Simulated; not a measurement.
Here is a calculation.

File input.yaml:

```yaml
crystal:
  lattice:
    - [3.9754087609, 0.0, 0.0]
    - [1.986098734, 3.4440312671, 0.0]
    - [0.0164400351, 0.028333768, 9.864078364]
  atoms:
    - { symbol: In, position: [0.66684806, 0.66583123, 0.1896293] }
    - { symbol: In, position: [0.33315194, 0.33416877, 0.8103707] }
    - { symbol: Se, position: [0.6665612, 0.66881569, 0.67634528] }
    - { symbol: Se, position: [0.3334388, 0.33118431, 0.32365472] }
    - { symbol: Se, position: [0.0, 0.0, 0.0] }
hamiltonian:
  xc: pbesol
  pseudopotentials: { kind: paw }
kpoints:
  mp_grid: { grid: [8, 8, 3] }
scf:
  occupations: { method: fermi_dirac, width: 0.05 }
output:
  forces: true
  stress: true
  eigenvalues: true
relax:
  f_tol: 0.01
  max_steps: 40
  cell: { stress_tol: 0.05 }
```

Potentials or basis: built-in PAW.

Run with:

```sh
$ dft run input.yaml --threads 2 --pin off --max-ram 5632MiB --backend cpu --events-out ev --progress --plain --runs-dir out
```

What does it give for the space group after relaxing (to 0.05 Å)?

P-3m1 (No. 164).

Predict the relaxed volume.

25.62 Å³/atom.

Step by step:
```tsv
step	energy change (eV)	largest force (eV/Å)	volume (Å³)
1	0.0000	0.1271	135.05
2	-0.0074	0.1501	129.62
3	-0.0149	0.0060	130.71
4	-0.0167	0.0143	130.00
5	-0.0180	0.0489	128.76
6	-0.0186	0.0114	128.04
7	-0.0186	0.0003	128.11
8	-0.0173	0.0002	128.11
```

Caveat: the plane-wave basis is chosen anew once the cell has moved, so the energies of steps on either side of that aren't comparable; the PAW data sets come from PBE, with cores solved anew for the run's functional, which leaves a small shift of forces and pressure.
